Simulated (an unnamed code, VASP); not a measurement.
GaAs: VASP beside the unnamed code

```
CELL_PARAMETERS angstrom
3.99359 0.00000 0.00000
-1.99680 3.45855 0.00000
0.00000 0.00000 6.58611
ATOMIC_POSITIONS crystal
As 0.66667 0.33333 0.87402
As 0.33333 0.66667 0.37402
Ga 0.66667 0.33333 0.49998
Ga 0.33333 0.66667 0.99998
```

Measurements of this composition are mostly on another form, of space group No. 216.

Alike in both runs: task relaxation of cell and atoms; functional PBE; k mesh 8 × 8 × 4; occupations fermi-dirac, width 0.05 eV; no spin polarisation.

|  | VASP | unnamed code |
| --- | --- | --- |
| version | VASP 6.6.1 | unnamed code |
| potentials or method | VASP PAW PBE potentials, release 64 (As_GW, Ga_d_GW) | unnamed-code PAW |
| plane-wave cutoff (eV) | 630 | 420 |
| valence electrons in the cell | 36 | 56 |

The unnamed code gave:

```
gap on the k mesh at the Fermi level, each at its own relaxed structure (eV) : 0.18
relaxed volume (Å³/atom)                                                     : 23.69
relaxed cell length with the largest relative difference (Å)                 : 4.049
energy change over the relaxation (meV/atom)                                 : -8
```

**Question.** What did VASP give for the same quantities?

**Answer.** gap on the k mesh at the Fermi level, each at its own relaxed structure (eV): 0.18; relaxed volume (Å³/atom): 23.65; relaxed cell length with the largest relative difference (Å): 4.047; energy change over the relaxation (meV/atom): -7.

The two sets of potentials don't hold the same shells in valence.

Caveats: the plane-wave basis is chosen anew once the cell has moved, so the energies of steps on either side of that aren't comparable (unnamed code). PBE gaps usually lie below the measured ones, often by a third to a half.

How long it took:

|  | VASP | unnamed code |
| --- | --- | --- |
| wall time | not given | 35 s |
| run on | 1 core | 2 threads |
| processor | AMD EPYC 9R45 (Zen 5) | Intel Xeon at 2.5 GHz (Skylake/Cascade Lake) |
| launch command | `mpirun -np 1 vasp_std > vasp.out` | `dft run input.yaml --threads 2 --pin off --max-ram 5632MiB --backend cpu --events-out ev --progress --plain --runs-dir out` |

Each run was timed once on a host shared with other jobs, which can slow it. The unnamed code's time covers its whole relaxation, of 4 steps. The unnamed code was a development build.
